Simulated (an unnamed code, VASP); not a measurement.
## One calculation of CsBr, two programs

```xyz
2
Lattice="4.3226 0.0000 0.0000 0.0000 4.3226 0.0000 0.0000 0.0000 4.3226" Properties=species:S:1:pos:R:3 pbc="T T T"
Cs    0.0000    0.0000    0.0000
Br    2.1613    2.1613    2.1613
```

Alike in both runs: functional r2SCAN; k mesh 6 × 6 × 6; occupations gaussian, width 0.02 eV; no spin polarisation.

The unnamed code relaxed the structure, and its values are those at the end. VASP's run is a single point on that final structure, the one shown.

|  | VASP | unnamed code |
| --- | --- | --- |
| version | VASP 6.6.1 | unnamed code |
| potentials or method | VASP PAW PBE potentials, release 64 (Cs_sv, Br) | scalar-relativistic, plane waves, PAW |
| plane-wave cutoff (eV) | 520 | 500 |
| valence electrons in the cell | 16 | 16 |

```csv
,VASP,unnamed code,unnamed code less VASP
gap on the k mesh at the Fermi level (eV),5.18,5.19,+0.017
least direct gap on the mesh (eV),5.18,5.20,+0.014
pressure (GPa),0.1,0.0,-0.04
```

With one functional, cell and mesh, what is left measures potentials, basis and numerics.

Caveats: the PAW data sets were made with another functional, which shifts forces and pressure a little (VASP); spin-orbit coupling is left out, which moves the levels of the heavy elements. A k mesh can miss the band edges. r2SCAN opens gaps a little over a GGA but as a rule still falls short of measured ones.
